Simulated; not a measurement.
Mn2Hg5: checking an input

System: Mn2Hg5, a measured crystal structure (space group P4/mbm); the cell holds 14 atoms. Source: COD entry 2310198, which need not be the ambient phase.

These are results of DFT, PBE, PAW, plane waves, scalar-relativistic, not measurements.

```yaml
crystal:
  lattice:
    - [9.7577, 0.0, 0.0]
    - [0.0, 9.7577, 0.0]
    - [0.0, 0.0, 2.998]
  atoms:
    - { symbol: Hg, position: [0.063, 0.204, 0.0] }
    - { symbol: Hg, position: [0.796, 0.063, 0.0] }
    - { symbol: Hg, position: [0.937, 0.796, 0.0] }
    - { symbol: Hg, position: [0.204, 0.937, 0.0] }
    - { symbol: Hg, position: [0.563, 0.296, 0.0] }
    - { symbol: Hg, position: [0.296, 0.437, 0.0] }
    - { symbol: Hg, position: [0.437, 0.704, 0.0] }
    - { symbol: Hg, position: [0.704, 0.563, 0.0] }
    - { symbol: Mn, position: [0.18, 0.68, 0.5], spin: 4.5 }
    - { symbol: Mn, position: [0.32, 0.18, 0.5], spin: -4.5 }
    - { symbol: Mn, position: [0.82, 0.32, 0.5], spin: 4.5 }
    - { symbol: Mn, position: [0.68, 0.82, 0.5], spin: -4.5 }
    - { symbol: Hg, position: [0.0, 0.5, 0.0] }
    - { symbol: Hg, position: [0.5, 0.0, 0.0] }
magnetization:
  spin_polarized: true
hamiltonian:
  xc: pbe
  pseudopotentials: { kind: paw }
basis:
  ecutwfc: 420
kpoints:
  mp_grid: { grid: [2, 2, 7] }
scf:
  occupations: { method: gaussian, width: 0.1 }
  lower_state_search: "off"
  n_extra_bands: 0
  max_iter: 80
output:
  forces: true
  stress: true
```

Only one magnetic start was run, with no search, so the state need not be the lowest.

Command:
```sh
dft run input.yaml --threads 2 --pin off --max-ram 5120MiB --backend cpu --events-out ev --progress --plain --runs-dir out
```

Machine: 2 threads of Arm Neoverse V1 (shared host).

**Question.** Does the program run this input?

**Answer.** No, it refuses it: inconsistent input (scf.n_extra_bands, scf.occupations.method): n_bands = 130 leaves no empty band above the 130 bands per channel that the deck's 260 electrons occupy, and the occupations search for the Fermi level (a smearing at a finite width, or tetrahedra): a level found among occupied bands alone can fill a metal as an insulator [...]

**Question.** What has to change?

**Answer.** The setting at fault is “0 bands beyond the filled ones”: with Gaussian smearing of 0.1 eV and the automatic number of bands the same cell converges in 15 iterations, antiferromagnetic, site moments Mn9 3.85, Mn10 -3.85, Mn11 3.85, Mn12 -3.85 μB, total 0.00 μB per cell, no gap on the k-mesh. Changes that cure it: 12 bands beyond the filled ones (15 iterations).
